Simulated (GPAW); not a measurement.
# Cu2O (Cuprite) (Pn-3m) in GPAW: settings compared

One crystal, Cu2O (Cuprite), is run at these levels: revTPSS+D4, LDA, r2SCAN, vdW-DF2; tasks: equation of state, band structure.

Program: GPAW 26.7.0. These are calculated values, not measurements. Logs are shortened: lines on timing, memory, paths and dates and some standing lists are left out, and cuts for length are marked. The log counts tension as positive stress, the text compression.

**The experiment to reproduce.**

From “Phonons, Nature of Bonding and Their Relation to Anomalous Thermal Expansion Behavior of M2O (M=Au, Ag, Cu)”, 2013, arxiv:1311.4701, for a bulk crystal of Cu2O: bulk modulus 112 GPa.

“Importance of surface oxygen vacancies for ultrafast hot carrier relaxation and transport in Cu2O”, 2021, arxiv:2103.03167 quotes, for a bulk crystal of Cu2O: band gap 2.17 eV (direct).

How close the calculation comes is told below.

## (1) The structure

It takes space group Pn-3m (No. 224, cubic). The conventional cell has a = 4.260 Å, b = 4.260 Å, c = 4.260 Å, α = 90.00°, β = 90.00°, γ = 90.00°. Cu (site symmetry -3m) has 2 O at 1.84 Å as nearest neighbours. Around O (site symmetry -43m) lie 4 Cu at 1.84 Å.

## (2) Equation of state, revTPSS+D4

The input, run.py:

```python
from ase.calculators.mixing import SumCalculator
from ase.eos import EquationOfState
from ase.io import Trajectory, read
from ase.units import GPa
from dftd4.ase import DFTD4
from gpaw import GPAW, PW

atoms = read('Cu2O.cif')

traj = Trajectory('eos.traj', 'w')
volumes, energies = [], []
for x in [0.94, 0.96, 0.98, 1.0, 1.02, 1.04, 1.06]:
    a = atoms.copy()
    a.set_cell(atoms.cell * x**(1 / 3), scale_atoms=True)
    calc = GPAW(mode=PW(800),
                xc='MGGA_X_REVTPSS+MGGA_C_REVTPSS',
                kpts={'size': (5, 5, 5), 'gamma': True},
                occupations={'name': 'fermi-dirac', 'width': 0.05},
                nbands=51,
                convergence={'density': 1e-05, 'energy': 1e-05},
                eigensolver='davidson',
                maxiter=150,
                txt=f'eos-{x:.2f}.txt')
    a.calc = SumCalculator([calc, DFTD4(method='revtpss')])
    energies.append(a.get_potential_energy())
    volumes.append(a.get_volume())
    p = -a.get_stress()[:3].mean() / GPa
    calc.write(f'eos-{x:.2f}.gpw')
    traj.write(a)
    print(f'{x:.2f} {volumes[-1]:10.4f} A^3 {energies[-1]:14.6f} eV {p:9.3f} GPa', flush=True)

v0, e0, B = EquationOfState(volumes, energies, eos='birchmurnaghan').fit()
print(f'V0 = {v0:.4f} A^3, E0 = {e0:.6f} eV, B0 = {B / GPa:.2f} GPa')
```

The input, Cu2O.cif:

```cif
data_Cu2O
_cell_length_a 4.26000000
_cell_length_b 4.26000000
_cell_length_c 4.26000000
_cell_angle_alpha 90.00000000
_cell_angle_beta 90.00000000
_cell_angle_gamma 90.00000000
_space_group_name_H-M_alt 'P1'
_space_group_name_Hall 'P 1'
_space_group_IT_number 1
loop_
_space_group_symop_operation_xyz
'x,y,z'
loop_
_atom_site_label
_atom_site_type_symbol
_atom_site_symmetry_multiplicity
_atom_site_Wyckoff_symbol
_atom_site_fract_x
_atom_site_fract_y
_atom_site_fract_z
_atom_site_occupancy
Cu1 Cu 1 a 0.7500000000 0.2500000000 0.7500000000 1
Cu2 Cu 1 a 0.7500000000 0.7500000000 0.2500000000 1
Cu3 Cu 1 a 0.2500000000 0.7500000000 0.7500000000 1
Cu4 Cu 1 a 0.2500000000 0.2500000000 0.2500000000 1
O1 O 1 a 0.5000000000 0.5000000000 0.5000000000 1
O2 O 1 a 0.0000000000 0.0000000000 0.0000000000 1
```

Potentials or basis: GPAW PAW data sets (gpaw-data 1.2.1), pw.

Launch:

```bash
OMP_NUM_THREADS=1 python run.py
```

The program printed:

```text
__  _  _
 | _ |_)|_||  |
 |__||  | ||/\| - 26.7.0

Input parameters:
  mode=PW(ecut=800.0),
  convergence={'density': 1e-05, 'energy': 1e-05},
  eigensolver=Davidson(niter=2),
  kpts=MonkhorstPack(size=(5, 5, 5), gamma=True),
  maxiter=150,
  nbands=51,
  occupations=Occupations(name='fermi-dirac', width=0.05),
  xc=XC(name='MGGA_X_REVTPSS+MGGA_C_REVTPSS')

Diagonalizing LCAO Hamiltonian
Converting LCAO to pw mode
    .---------.
   /|         |
  / | Cu      |
 *  |         |
 |  |  O CuCu |
 |  .---------.
 | /Cu       /
 |/         /
 O---------*

Atoms  # Å, Bohr magnetons
|   | symbol |        x |        y |        z |    initial magnetic moments |
|---|--------|----------|----------|----------|-----------------------------|
| 0 |     Cu | 3.129778 | 1.043259 | 3.129778 | ( 0.0000,  0.0000,  0.0000) |
| 1 |     Cu | 3.129778 | 3.129778 | 1.043259 | ( 0.0000,  0.0000,  0.0000) |
| 2 |     Cu | 1.043259 | 3.129778 | 3.129778 | ( 0.0000,  0.0000,  0.0000) |
| 3 |     Cu | 1.043259 | 1.043259 | 1.043259 | ( 0.0000,  0.0000,  0.0000) |
| 4 |      O | 2.086518 | 2.086518 | 2.086518 | ( 0.0000,  0.0000,  0.0000) |
| 5 |      O | 0.000000 | 0.000000 | 0.000000 | ( 0.0000,  0.0000,  0.0000) |

Unit cell  # Å
| periodic |        x |        y |        z |  lengths |    angles |
|----------|----------|----------|----------|----------|-----------|
|      yes | 4.173037 | 0.000000 | 0.000000 | 4.173037 | 90.000000 |
|      yes | 0.000000 | 4.173037 | 0.000000 | 4.173037 | 90.000000 |
|      yes | 0.000000 | 0.000000 | 4.173037 | 4.173037 | 90.000000 |

Number of symmetries: 24
Symmetry operations  # r_c * U_cc + t_c -> r_c
|    | kind |            matrix            |
|----|------|------------------------------|
|  0 |  E   |  1, 0, 0,  0, 1, 0,  0, 0, 1 |
|  1 |  σ   |  1, 0, 0,  0, 0, 1,  0, 1, 0 |
|  2 |  σ   |  1, 0, 0,  0, 0,-1,  0,-1, 0 |
|  3 |  C2  |  1, 0, 0,  0,-1, 0,  0, 0,-1 |
|  4 |  σ   |  0, 1, 0,  1, 0, 0,  0, 0, 1 |
|  5 |  C3  |  0, 1, 0,  0, 0, 1,  1, 0, 0 |
|  6 |  C3  |  0, 1, 0,  0, 0,-1, -1, 0, 0 |
|  7 |  S4  |  0, 1, 0, -1, 0, 0,  0, 0,-1 |
|  8 |  C3  |  0, 0, 1,  1, 0, 0,  0, 1, 0 |
|  9 |  σ   |  0, 0, 1,  0, 1, 0,  1, 0, 0 |
| 10 |  S4  |  0, 0, 1,  0,-1, 0, -1, 0, 0 |
| 11 |  C3  |  0, 0, 1, -1, 0, 0,  0,-1, 0 |
| 12 |  C3  |  0, 0,-1,  1, 0, 0,  0,-1, 0 |
| 13 |  σ   |  0, 0,-1,  0, 1, 0, -1, 0, 0 |
| 14 |  S4  |  0, 0,-1,  0,-1, 0,  1, 0, 0 |
| 15 |  C3  |  0, 0,-1, -1, 0, 0,  0, 1, 0 |
| 16 |  S4  |  0,-1, 0,  1, 0, 0,  0, 0,-1 |
| 17 |  C3  |  0,-1, 0,  0, 0, 1, -1, 0, 0 |
| 18 |  C3  |  0,-1, 0,  0, 0,-1,  1, 0, 0 |
| 19 |  σ   |  0,-1, 0, -1, 0, 0,  0, 0, 1 |
| 20 |  C2  | -1, 0, 0,  0, 1, 0,  0, 0,-1 |
| 21 |  S4  | -1, 0, 0,  0, 0, 1,  0,-1, 0 |
| 22 |  S4  | -1, 0, 0,  0, 0,-1,  0, 1, 0 |
| 23 |  C2  | -1, 0, 0,  0,-1, 0,  0, 0, 1 |

BZ-sampling:
  Number of BZ points: 125
  Number of IBZ points: 10

  Monkhorst-Pack size: [5, 5, 5]
  Monkhorst-Pack shift: [0, 0, 0]

K-points  # in reciprocal-cell coordinates
|   |                                coordinates |     weight |
|---|--------------------------------------------|------------|
| 0 | (  0.00000000,   0.00000000,   0.00000000) | 0.00800000 |
| 1 | (  0.20000000,   0.00000000,   0.00000000) | 0.04800000 |
| 2 | (  0.20000000,   0.20000000,   0.00000000) | 0.09600000 |
| 3 | (  0.20000000,   0.20000000,   0.20000000) | 0.06400000 |
| 4 | (  0.40000000,   0.00000000,   0.00000000) | 0.04800000 |
| 5 | (  0.40000000,   0.20000000,   0.00000000) | 0.19200000 |
| 6 | (  0.40000000,   0.20000000,   0.20000000) | 0.19200000 |
| 7 | (  0.40000000,   0.40000000,   0.00000000) | 0.09600000 |
| 8 | (  0.40000000,   0.40000000,   0.20000000) | 0.19200000 |
| 9 | (  0.40000000,   0.40000000,   0.40000000) | 0.06400000 |

Plane wave coefficients: 3759
Cutoff: 800.0 eV

Spin-components: 1 (collinear spins)
Bands:           51
Projectors:      34
Spin-degeneracy: 2
Datatype:        complex128

Parallelization:
  kpt:    1
  domain: 1
  band:   1

Density:
  Valence electrons: 56.0
  Components: 1
  Grid points: [28 28 28]
  Charge: 0.0  # |e|

Potential:
  Grid points: [28 28 28]

species:
  Cu:
    name:    Copper
    Z:       29.0
    valence: 11
    core:    18
    charge:  0.0  # [|e|]
    compensation charges:
      type: gauss
      rc: 0.33  # [Å]
      lmax: 2
    cutoffs:
      filter: 2.06  # [Å]
      core: 2.43  # [Å]
    projectors
    | kind |    occ | energy [eV] | rcut [Å] |
    |------|--------|-------------|----------|
    |   4s |  1.000 |      -4.609 |    1.164 |
    |   4p |  0.000 |      -0.698 |    1.164 |
    |   3d | 10.000 |      -5.039 |    1.058 |
    |    s |        |      22.603 |    1.164 |
    |    p |        |      26.513 |    1.164 |
    |    d |        |      22.172 |    1.058 |

    Using partial waves for Cu as LCAO basis

  O:
    name:    Oxygen
    Z:       8.0
    valence: 6
    core:    2
    charge:  0.0  # [|e|]
    compensation charges:
      type: gauss
      rc: 0.21  # [Å]
      lmax: 2
    cutoffs:
      filter: 1.17  # [Å]
      core: 0.83  # [Å]
    projectors
    | kind |    occ | energy [eV] | rcut [Å] |
    |------|--------|-------------|----------|
    |   2s |  2.000 |     -23.961 |    0.688 |
    |   2p |  4.000 |      -9.029 |    0.598 |
    |    s |        |       3.251 |    0.688 |
    |    p |        |      18.182 |    0.598 |
    |    d |        |       0.000 |    0.619 |

    Using partial waves for O as LCAO basis

Reference energy: -184167.511967  # eV

eigensolver:
  Davidson
  Converge bands: occupied
  niter=2

density mixing:
  MSR1-Mixer
  Pratt-step length: 0.05
  Maximum mixing coefficient: 0.75
  Old densities: 10
  SVD Regularization: 0.005
  Good broyden scale: 1.0
  Trust region scale: 1.0
  Backstep threshold: 4.0
  History deletion threshold: 6.0
  Fourier metric: weight=20.0, sigma=0.015

occupation numbers:
  Fermi-Dirac:
    width: 0.0500  # eV

poisson solver:
  ecut: 6400.0  # eV

xc functional:
  name: MGGA_X_REVTPSS+MGGA_C_REVTPSS with 2 nearest neighbor stencil

convergence criteria:
- Maximum integral of absolute [dens]ity change: 1e-05 electrons / valence electron
- Maximum [total energy] change in last 3 cyles: 1e-05 eV / valence electron
- Maximum integral of absolute [eigenst]ate change: 4e-08 eV^2 / valence electron
maximum number of iterations: 150

SCF iterations
|iter     | |      energy | eigst |  dens |
|---------|-|-------------|-------|-------|
|iter:   1| |  406.682559 | +3.45 |       |
|iter:   2| |   81.420736 | +1.44 | -0.67 |
|iter:   3| |  -19.999147 | +1.29 | -0.73 |
|iter:   4| |  -19.813922 | -0.39 | -0.81 |
|iter:   5| |   -9.684503 | -0.99 | -0.86 |
|iter:   6| |   -9.530221 | -1.65 | -1.23 |
|iter:   7| |   -9.733614 | -2.24 | -1.32 |
|iter:   8| |   -9.601855 | -2.16 | -1.38 |
|iter:   9| |   -8.996669 | -1.86 | -1.56 |
|iter:  10| |   -9.620961 | -1.79 | -1.95 |
|iter:  11| |   -9.815473 | -2.77 | -1.62 |
|iter:  12| |   -9.478330 | -2.96 | -1.54 |
|iter:  13| |   -9.064683 | -2.42 | -1.65 |
|iter:  14| |   -9.052430 | -2.71 | -2.10 |
|iter:  15| |   -9.056509 | -4.10 | -2.70 |
|iter:  16| |   -9.056366 | -4.89 | -3.01 |
|iter:  17| |   -9.056387c| -5.64 | -3.66 |
|iter:  18| |   -9.056394c| -5.82 | -3.96 |
|iter:  19| |   -9.056394c| -7.02 | -4.98 |
|iter:  20| |   -9.056394c| -7.96c| -4.91 |
|iter:  21| |   -9.056394c| -8.56c| -5.39c|

Converged in 21 steps
Energy contributions relative to reference atoms: (reference = -184167.511967)

Energy contributions:
  Kinetic:         -15.745622
  Coulomb:           5.590787
  Zero:              1.127001
  External:          0.000000
  Xc:               -0.028543
  Entropy:          -0.000035
  Spinorbit:         0.000000
  ----------------------------
  Free energy:      -9.056412
  Extrapolated:     -9.056394

dipole moment: (-11.702118, -11.702118, -11.702118)  # |e|*Ang

Fermi level: 6.391
Eigenvalues  # (at kpt = [0.000, 0.000, 0.000])
| band index |      eig [eV] | occ [0-2] |
|------------|---------------|-----------|
|          0 |       -15.316 |     2.000 |
|        ... |               |           |
|         20 |         4.000 |     2.000 |
|         21 |         4.000 |     2.000 |
|         22 |         4.289 |     2.000 |
|         23 |         4.289 |     2.000 |
|         24 |         4.289 |     2.000 |
|         25 |         6.017 |     1.999 |
|         26 |         6.017 |     1.999 |
|         27 |         6.017 |     1.999 |
|         28 |         6.689 |     0.005 |
|         29 |         6.898 |     0.000 |
|         30 |         6.898 |     0.000 |
|         31 |        14.334 |     0.000 |
|         32 |        14.334 |     0.000 |
|         33 |        14.334 |     0.000 |
|         34 |        15.484 |     0.000 |
|         35 |        15.484 |     0.000 |
|        ... |               |           |
|         50 |        30.060 |     0.000 |

Gap: 0.671 eV
Transition (v -> c):
  (s=0, k=0, n=27, [0.00, 0.00, 0.00]) -> (s=0, k=0, n=28, [0.00, 0.00, 0.00])
No difference between direct/indirect transitions

Stress tensor  # eV/Ang^3
|         x |         y |         z |
|-----------|-----------|-----------|
| -0.068005 |  0.000000 | -0.000000 |
|  0.000000 | -0.068005 | -0.000000 |
| -0.000000 | -0.000000 | -0.068005 |

# Writing to eos-0.94.gpw (mode='')
```

Run time: 9.5 min. Hardware: 1 thread of Intel Xeon 6975P-C (Granite Rapids), shared host; peak memory 0.8 GiB.

Results:

| Quantity | Value |
| --- | --- |
| Equilibrium volume | 12.67 Å³/atom (rough: see the caveat) |
| Bulk modulus | 136 GPa (rough) |

Energy against volume, from the lowest point:
```csv
volume (Å³/atom),energy (meV/atom)
12.112,11.44
12.369,3.18
12.627,0.00
12.885,1.30
13.142,6.66
13.400,15.95
13.658,28.13
```

Caveat: with these Cu and Au data sets, volumes or pressures lay over 1.5 % or 2 GPa off other programs in two to four cells of ten; the PAW data sets were made with another functional, which shifts forces and pressure a little; the run has no spin polarisation.

## (3) Equation of state, LDA

Edit run.py of step 2 so:

```diff
@@ -1,2 +1 @@
-from ase.calculators.mixing import SumCalculator
 from ase.eos import EquationOfState
@@ -4,6 +3,5 @@
 from ase.units import GPa
-from dftd4.ase import DFTD4
 from gpaw import GPAW, PW
 
-atoms = read('Cu2O.cif')
+atoms = read('Cu2O.xyz')
 
@@ -15,3 +13,3 @@
     calc = GPAW(mode=PW(800),
-                xc='MGGA_X_REVTPSS+MGGA_C_REVTPSS',
+                xc='LDA',
                 kpts={'size': (5, 5, 5), 'gamma': True},
@@ -20,7 +18,6 @@
                 convergence={'density': 1e-05, 'energy': 1e-05},
-                eigensolver='davidson',
                 maxiter=150,
                 txt=f'eos-{x:.2f}.txt')
-    a.calc = SumCalculator([calc, DFTD4(method='revtpss')])
-    energies.append(a.get_potential_energy())
+    a.calc = calc
+    energies.append(a.get_potential_energy(force_consistent=True))
     volumes.append(a.get_volume())
```

The input, Cu2O.xyz:

```xyz
6
Lattice="4.2600000000 0.0000000000 0.0000000000 0.0000000000 4.2600000000 0.0000000000 0.0000000000 0.0000000000 4.2600000000" Properties=species:S:1:pos:R:3 pbc="T T T"
Cu     3.1950000000      1.0650000000      3.1950000000
Cu     3.1950000000      3.1950000000      1.0650000000
Cu     1.0650000000      3.1950000000      3.1950000000
Cu     1.0650000000      1.0650000000      1.0650000000
O      2.1300000000      2.1300000000      2.1300000000
O      0.0000000000      0.0000000000      0.0000000000
```

Potentials or basis: the program's PAW data sets (release 1.2.1) made for this functional, pw.

Launch:

```bash
OMP_NUM_THREADS=1 python run.py
```

It took 2.5 min on 1 thread of Intel Xeon 6975P-C (Granite Rapids), shared host; peak memory 0.36 GiB.

Results (log left out):

| Quantity | Value |
| --- | --- |
| Equilibrium volume | 12.28 Å³/atom |
| Bulk modulus | 145 GPa |
| Pressure derivative of the bulk modulus | 4.7 |

Energy against volume, from the lowest point:
| volume (Å³/atom) | energy (meV/atom) |
| --- | --- |
| 12.112 | 0.81 |
| 12.369 | 0.00 |
| 12.627 | 3.93 |
| 12.885 | 11.99 |
| 13.142 | 23.79 |
| 13.400 | 38.90 |
| 13.658 | 56.87 |

Caveat: with these Cu and Au data sets, volumes or pressures lay over 1.5 % or 2 GPa off other programs in two to four cells of ten; the run has no spin polarisation.

## (4) Equation of state, r2SCAN

Edit run.py of step 3 so:

```diff
@@ -5,3 +5,3 @@
 
-atoms = read('Cu2O.xyz')
+atoms = read('Cu2O.cif')
 
@@ -13,3 +13,3 @@
     calc = GPAW(mode=PW(800),
-                xc='LDA',
+                xc='MGGA_X_R2SCAN+MGGA_C_R2SCAN',
                 kpts={'size': (5, 5, 5), 'gamma': True},
```

Cu2O.cif is that of step 2.

Potentials or basis: GPAW PAW data sets (gpaw-data 1.2.1), pw.

Launch:

```bash
OMP_NUM_THREADS=1 python run.py
```

It took 7.2 min on 1 thread of Intel Xeon 6975P-C (Granite Rapids), shared host; peak memory 0.97 GiB.

Results (log left out):

| Item | Value |
| --- | --- |
| Equilibrium volume | 13.00 Å³/atom (rough: see the caveat) |
| Bulk modulus | 127 GPa (rough) |

Energy against volume, from the lowest point:
```
volume (Å³/atom)  energy (meV/atom)
          12.112              26.99
          12.369              12.87
          12.627               4.09
          12.885               0.00
          13.142               0.17
          13.400               4.35
          13.658              11.68
```

Caveat: with these Cu and Au data sets, volumes or pressures lay over 1.5 % or 2 GPa off other programs in two to four cells of ten; the PAW data sets were made with another functional, which shifts forces and pressure a little; the run has no spin polarisation.

## (5) Band structure, vdW-DF2

The input, run.py:

```python
from ase.dft.bandgap import bandgap
from ase.io import read, write
from gpaw import GPAW, PW

atoms = read('Cu2O.cif')

calc = GPAW(mode=PW(800),
            xc={'name': 'vdW-DF2', 'backend': 'libvdwxc'},
            kpts={'size': (5, 5, 5), 'gamma': True},
            occupations={'name': 'fermi-dirac', 'width': 0.05},
            nbands=51,
            convergence={'density': 1e-05, 'energy': 1e-05},
            maxiter=150,
            txt='gpaw.txt')
atoms.calc = calc
energy = atoms.get_potential_energy()
forces = atoms.get_forces()
calc.write('gs.gpw')
write('result.traj', atoms)
print(f'Energy: {energy:.6f} eV')
print('Forces (eV/A):')
print(forces.round(4))
print('Fermi level:', round(calc.get_fermi_level(), 4), 'eV')
print(f'Gap: {bandgap(calc)[0]:.4f} eV, direct: {bandgap(calc, direct=True)[0]:.4f} eV')

path = atoms.cell.bandpath('GXMGRX,MR', npoints=100, eps=1e-4)
bs_calc = calc.fixed_density(kpts=path, symmetry='off', nbands=72,
                             convergence={'bands': 'CBM+6.0', 'eigenstates': 1e-6}, txt='bands.txt')
bs = bs_calc.band_structure()
bs.write('bs.json')
print(f'Gap on the path: {bandgap(bs_calc)[0]:.4f} eV')
```

Cu2O.cif is that of step 4.

Launch:

```bash
OMP_NUM_THREADS=1 python run.py
```

Run time: 2.6 min. Hardware: 1 thread of Intel Xeon 6975P-C (Granite Rapids), shared host; peak memory 0.87 GiB.

The run converged. Its results:

```yaml
Free_energy: -293.5932 eV
Band_gap_on_the_k_mesh: 0.75 eV, direct
Band_gap_along_the_path: 0.75 eV, direct
```

Levels at the corners of the path, in eV from the valence-band top:
```
point  band 26  band 27  band 28  band 29  band 30  band 31
    Γ     0.00     0.00     0.00     0.75     1.57     1.57
    X    -1.19    -0.38    -0.38     2.47     2.47     4.51
    M    -1.20    -0.64    -0.64     2.20     2.20     4.05
    Γ     0.00     0.00     0.00     0.75     1.57     1.57
    R    -0.58    -0.58    -0.58     2.76     2.76     2.76
    X    -1.19    -0.38    -0.38     2.47     2.47     4.51
    M    -1.20    -0.64    -0.64     2.20     2.20     4.05
    R    -0.58    -0.58    -0.58     2.76     2.76     2.76
```

Caveat: the PAW data sets were made with another functional, which shifts forces and pressure a little.

## (6) How close it comes

Step 3. Against the measured bulk modulus of Cu2O, 112 GPa (quoted in “Phonons, Nature of Bonding and Their Relation to Anomalous Thermal Expansion Behavior of M2O (M=Au, Ag, Cu)”, 2013, arxiv:1311.4701), the calculated 145 GPa is off by +29.7 %. The fit is for a static lattice scaled at fixed shape and fixed fractional positions.

Step 5. Measured gap of Cu2O: 2.17 eV (direct; quoted in “Importance of surface oxygen vacancies for ultrafast hot carrier relaxation and transport in Cu2O”, 2021, arxiv:2103.03167). This calculation gives 0.75 eV (-1.42 eV). So large a miss can be the level of theory's own, or it may mean another phase, state or a wrong row. The value is that of vdW-DF2, without temperature or zero-point motion.
